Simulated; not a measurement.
The system is SiOs.

```
Os Si
1.0
     2.93779    0.00000    0.00000
     0.00000    2.93779    0.00000
     0.00000    0.00000    2.93779
Os Si
1 1
Direct
  0.00000 0.00000 0.00000
  0.50000 0.50000 0.50000
```

The cell comes from a database or a generator and needn't be the stable form of this composition.

| Property | Result |
| --- | --- |
| Program | unnamed code |
| Task | single point |
| Functional | PBE |
| Potentials or basis | built-in PAW |
| Cutoff | 420 eV (not typed: the program's choice for these potentials) |
| k mesh | 9 × 9 × 9 |
| Occupations | fermi-dirac, width 0.05 eV |
| Spin | no spin polarisation |

On this cell: pressure 6.4 GPa; largest force zero by symmetry; band gap on the k mesh none (metal or under the smearing width).

The same run follows on a disturbed copy (atoms moved at random, drawn with an rms of 0.05 Å):

```
CELL_PARAMETERS angstrom
2.93779 0.00000 0.00000
0.00000 2.93779 0.00000
0.00000 0.00000 2.93779
ATOMIC_POSITIONS crystal
Os 0.00350 0.98813 0.02408
Si 0.50439 0.48734 0.49858
```

Problem. What changes?

Solution. The energy (extrapolated to zero smearing) moves by +7.9 meV/atom; pressure 7.0 GPa; largest force 0.428 eV/Å; band gap on the k mesh none (metal or under the smearing width).

Forces in eV/Å, atoms in the order of the input:
```
Os   0.015 -0.014 -0.427
Si  -0.015  0.014  0.427
```

Stress tensor (GPa, compression positive):
```
 7.12  0.00 -0.06
 0.00  7.12  0.05
-0.06  0.05  6.77
```

Cost: of two timed runs behind this (PBE single point; inputs of 2 atoms), the shorter took 1.1 s of wall time and the longer 8.2 s, on one thread of Intel Xeon at 2.3 GHz. Launch command: `dft run input.yaml --threads 1 --pin off --max-ram 3584MiB --backend cpu --events-out ev --progress --plain --runs-dir out`. The hosts were shared, and the program was a development build.
